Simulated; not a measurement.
**From the elastic tensor of InRh to moduli and sound speeds**

These are results of DFT PBEsol, scalar-relativistic, plane waves, PAW, not measurements. Cutoff 420 eV, 14×14×14 k-points (Γ-centred), Fermi-Dirac smearing of 0.15 eV. No spin polarisation.

Symmetry: Pm-3m, No. 221, cubic system. Conventional cell: a = 3.190 Å, b = 3.190 Å, c = 3.190 Å, α = 90.00°, β = 90.00°, γ = 90.00°. Around In (site symmetry m-3m) lie 8 Rh at 2.76 Å. Rh (site symmetry m-3m) has 8 In at 2.76 Å as nearest neighbours.

In a metal, frequencies and elastic constants depend on the k mesh and the smearing, soft modes and shear constants most.

Relaxed-ion constants (GPa, on the Cartesian axes of the calculation):
C11 = 187.4, C12 = 166.4, C13 = 166.4, C22 = 187.4, C23 = 166.4, C33 = 187.4, C44 = 89.4, C55 = 89.4, C66 = 89.4 GPa; the others vanish.

Density 11.135 g/cm³; 2 atoms in 32.47 Å³.

The values that follow are for a polycrystal of randomly turned grains, by Hill's mean where one number stands. In a crystal this anisotropic the Voigt and Reuss bounds lie far apart, so Hill's mean and the sound speeds and Debye temperature from it are rough.

With S = C⁻¹: B_V = (C11+C22+C33+2(C12+C13+C23))/9, G_V = (C11+C22+C33−C12−C13−C23+3(C44+C55+C66))/15, 1/B_R = S11+S22+S33+2(S12+S13+S23), 15/G_R = 4(S11+S22+S33−S12−S13−S23)+3(S44+S55+S66); Hill is their mean. Then v_l = √((B+4G/3)/ρ), v_t = √(G/ρ), v_m = [(2/v_t³+1/v_l³)/3]^(−1/3) and Θ = (ħ/k_B)·v_m·(6π²n/V)^(1/3) for n atoms in the volume V; E = 9BG/(3B+G), ν = (3B−2G)/(2(3B+G)) and A^U = 5G_V/G_R + B_V/B_R − 6.

| Item | Value |
| --- | --- |
| Bulk modulus, Voigt / Reuss / Hill | 173.4 / 173.4 / 173.4 GPa |
| Shear modulus, Voigt / Reuss / Hill | 57.8 / 22.3 / 40.1 GPa |
| Young's modulus | 112 GPa |
| Poisson ratio | 0.393 |
| Pugh ratio B/G | 4.33 (over 1.75, the rule of thumb for ductile) |
| Universal anisotropy index | 7.95 |
| Longitudinal and transverse sound speeds | 4513 and 1897 m/s |
| Debye temperature from the mean sound speed | 252 K |

Cost: 1 run of about 2.7 core-minutes, on Arm Neoverse N1 (shared hosts).